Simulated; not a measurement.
# Fe (bcc type): how the settings move a relaxation

How sensitive is a relaxation of Fe (bcc type) to its settings? A reference run comes first, then one run with altered input.

Program: an electronic-structure code. Level of theory: reference: DFT, PBEsol, PAW with the program's default frozen-core files, scalar-relativistic. These are calculated values, not measurements.

## 1. The structure to begin with

The structure is cubic, space group Im-3m (No. 229). Conventional cell: a = 2.788 Å, b = 2.788 Å, c = 2.788 Å, α = 90.00°, β = 90.00°, γ = 90.00°. Around Fe (site symmetry m-3m) lie 8 Fe at 2.41 Å.

Structure file:

```cif
data_structure
_symmetry_space_group_name_H-M 'P 1'
_symmetry_Int_Tables_number 1
_cell_length_a 2.4146
_cell_length_b 2.4146
_cell_length_c 2.4146
_cell_angle_alpha 109.471
_cell_angle_beta 109.471
_cell_angle_gamma 109.471
_cell_volume 10.84
loop_
_atom_site_label
_atom_site_type_symbol
_atom_site_fract_x
_atom_site_fract_y
_atom_site_fract_z
_atom_site_occupancy
Fe1 Fe 0.00000 0.00000 0.00000 1
```

## 2. Baseline

input.yaml

```yaml
crystal:
  lattice:
    - [-1.3940650116, 1.3940650116, 1.3940650116]
    - [1.3940650116, -1.3940650116, 1.3940650116]
    - [1.3940650116, 1.3940650116, -1.3940650116]
  atoms:
    - { symbol: Fe, position: [0.0, 0.0, 0.0], spin: 2.5 }
magnetization:
  spin_polarized: true
kpoints:
  mp_grid: { grid: [22, 22, 22] }
scf:
  occupations: { method: fermi_dirac, width: 0.08 }
hamiltonian:
  xc: pbesol
  pseudopotentials: { kind: paw }
output:
  forces: true
  stress: true
  write_density: true
  write_potential: true
  elf: true
  volumetric_format: npy
relax:
  f_tol: 0.005
  max_steps: 40
  cell: {}
```

Run with:

```sh
$ dft run input.yaml --threads 2 --pin off --max-ram 6144MiB --backend cpu --events-out ev --progress --plain --runs-dir out
```

## 3. Variant: eigensolver.kind davidson

Edit input.yaml of step 2 so:

```diff
@@ -13,2 +13,3 @@
   occupations: { method: fermi_dirac, width: 0.08 }
+  eigensolver: { kind: davidson }
 hamiltonian:
@@ -19,6 +20,2 @@
   stress: true
-  write_density: true
-  write_potential: true
-  elf: true
-  volumetric_format: npy
 relax:
```

Before running it: what results should come out? Wanted: for each run, ending; energy change; pressure; abs. moment; force.

The runs gave:

| run | ending | energy change | pressure (GPa) | abs. moment (μB) | force (eV/Å) | cycles | time |
| --- | --- | --- | --- | --- | --- | --- | --- |
| reference | converged | 0 | 0.0 | 2.19 | 0.00 | 14 | 4.9 s |
| 1: eigensolver.kind davidson | converged | 0.0 meV/atom | 0.0 | 2.19 | 0.00 | 17 | 5.9 s |

Times don't compare one to one where runs were asked for different outputs or read a saved state (see the inputs); cycles may leave out searches for a lower state.

Same state: the changed solver leaves the energy within 0.5 meV/atom.

**Sources of the measured values.**

The phase is α-iron, space group Im-3m, stable at ambient pressure up to 911 °C and ferromagnetic below its Curie point. Values from reference works are called compiled below; they set the scale and are not fine tests.

The lattice constant is 2.83873 ± 0.00010 Å at room temperature and 4.2 GPa, from Rietveld refinement of neutron diffraction [2]. The bcc iron had formed by decomposition of a deuteride and made up just under half of the sample by mass [2]. A calculation should be compared at that pressure, since the lattice constant is larger at ambient pressure. In a 44 nm epitaxial film on MgO(001), EXAFS gives a nearest-neighbour distance of 2.467 ± 0.004 Å, with a general statistical error of 0.01 Å for such distances [5]. This is slightly below the usual bulk distance at ambient pressure.

The compiled room-temperature elastic constants are C₁₁ = 237, C₁₂ = 141 and C₄₄ = 116 GPa [1]. Polycrystalline iron has a Young's modulus of 213 GPa and a shear modulus of 83 GPa [8], which call for an orientational average of the calculated constants.

The compiled cohesive energy is 4.28 eV per atom at 0 K, relative to neutral ground-state atoms [7]. The α–γ transition at 911 °C takes up 0.90 kJ/mol [12]. It starts from paramagnetic iron, as the Curie point is 770 °C [10], so it does not measure the energy difference between ferromagnetic bcc and fcc iron at zero kelvin.

The same neutron refinement gives a moment of 2.1 ± 1.1 μB per atom [2], too uncertain to test a calculation; the usual value is roughly 2.2 μB. The compiled hyperfine field, from ⁵⁷Fe Mössbauer spectroscopy at 298 K, has a magnitude of 33.04 ± 0.03 T [3]; its sign is negative. The compiled spin-wave stiffness is 281 meV Å², one of several literature values between 266 and 310 meV Å² listed there [11], and the anisotropy constant K₁ is 4.8 × 10⁴ J/m³ at room temperature [9].

Low-temperature calorimetry gives a compiled electronic specific heat coefficient of 5.0 mJ/(mol K²) and a Debye temperature of 464 K [6]. The former includes many-body enhancement and so exceeds what the bare band density of states gives.

Valence-band photoemission at normal emission from epitaxial Fe on ZnSe(001) shows overlapping structures 0.3 and 0.8 eV below the Fermi level, and a further peak at 2.6 eV that is clear above two monolayers [13]. Earlier work on bulk Fe(001), quoted there, places the majority-spin features near Γ at 0.7 and 2.3 eV, and assigns a feature at 0.3 eV to minority spin [13]. Angular integration and photon energy may account for part of the difference. These are peak positions, not exact band energies at Γ, and correlation narrows the measured d bands relative to Kohn–Sham bands.

For the pure metal, the Fe 2p₃/₂ binding energy and the L₃ absorption edge both lie at 707.2 ± 0.1 eV [4]. Both involve a core hole, so neither should be compared with a ground-state core eigenvalue.

Sources

[1] a printed reference work, on elastic constants and waves in cubic crystals
[2] "Hexagonal Close-packed Iron Hydride behind the Conventional Phase Diagram" (2019, doi:10.1038/s41598-019-48817-7)
[3] a printed reference work, on Moessbauer parameters of iron-bearing minerals
[4] "Chemical Interaction and Electronic Structure in a Compositionally Complex Alloy: a Case Study by means of X-ray Absorption and X-ray Photoelectron Spectroscopy" (2020, arXiv:2009.11398)
[5] "Crystal structure and local ordering in epitaxial Fe$_{100-x}$Ga$_x$/MgO(001) films" (2018, arXiv:1802.08740)
[6] a printed reference work, on low temperature specific heats of metals
[7] a printed reference work, on covalent crystals and cohesive energies of elements
[8] a printed reference work, on elastic moduli of polycrystals and temperature coefficients
[9] a printed reference work, on magnetic properties of transition metals for spintronics
[10] a printed reference work, on magnetic properties of alloys, antiferromagnets and ferromagnetic elements
[11] a printed reference work, on exchange stiffness and micromagnetic parameters of ferromagnets
[12] a printed reference work, on enthalpies of phase change and heat capacities
[13] "Interface bonding of a ferromagnetic/semiconductor junction : a photoemission study of Fe/ZnSe(001)" (2006, arXiv:cond-mat/0601710)

Of two timed runs behind this, the shorter took 4.9 s of wall time and the longer 5.9 s, on 2 threads of Intel Xeon 6975P-C (Granite Rapids). The hosts were shared with other jobs. The program was a development build.
